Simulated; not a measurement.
Crystal: MoPt.

```
CELL_PARAMETERS angstrom
2.82147 0.00000 0.00000
-1.41074 2.44347 0.00000
0.00000 0.00000 4.52709
ATOMIC_POSITIONS crystal
Pt 0.33333 0.66667 0.50000
Mo 0.66667 0.33333 0.00000
```

The cell comes from a database or a generator and needn't be the stable form of this composition.

| Item | Value |
| --- | --- |
| Program | unnamed code |
| Task | relaxation of cell and atoms |
| Functional | HF |
| Potentials or basis | built-in PAW |
| Cutoff | 420 eV (not typed: the program's choice for these potentials) |
| k mesh | 6 × 6 × 3 |
| Occupations | fermi-dirac, width 0.05 eV |
| Spin | no spin polarisation |

At the start: volume 15.61 Å³/atom.

**Question.** How do energy, volume and symmetry change on relaxing?

**Answer.** It ends after 4 steps and the volume is 15.40 Å³/atom (-1.3 %); space group P-6m2 (No. 187, to 0.05 Å).

The path:
| step | energy change (eV) | largest force (eV/Å) | volume (Å³) |
| --- | --- | --- | --- |
| 1 | 0.0000 | 0.0000 | 31.21 |
| 2 | -0.0055 | 0.0000 | 30.82 |
| 3 | -0.0056 | 0.0000 | 30.79 |
| 4 | -0.0053 | 0.0000 | 30.79 |

Final structure:
```xyz
2
Lattice="2.8070 0.0000 0.0000 -1.4035 2.4309 0.0000 0.0000 0.0000 4.5130" Properties=species:S:1:pos:R:3 pbc="T T T"
Pt    0.0000    1.6206    2.2565
Mo    1.4035    0.8103    0.0000
```

Caveat: the k mesh is coarse (spacing up to 0.46 Å⁻¹), so the values aren't converged, least of all with exact exchange; the plane-wave basis is chosen anew once the cell has moved, so the energies of steps on either side of that aren't comparable; the PAW data sets come from PBE, with cores solved anew for the run's functional, which leaves a small shift of forces and pressure.

The HF cell relaxation behind this (2 atoms in its input) took 50 s of wall time on one NVIDIA H100 GPU, with 2 threads of AMD EPYC 7R13 (Zen 3). The host was shared, and the program was a development build.
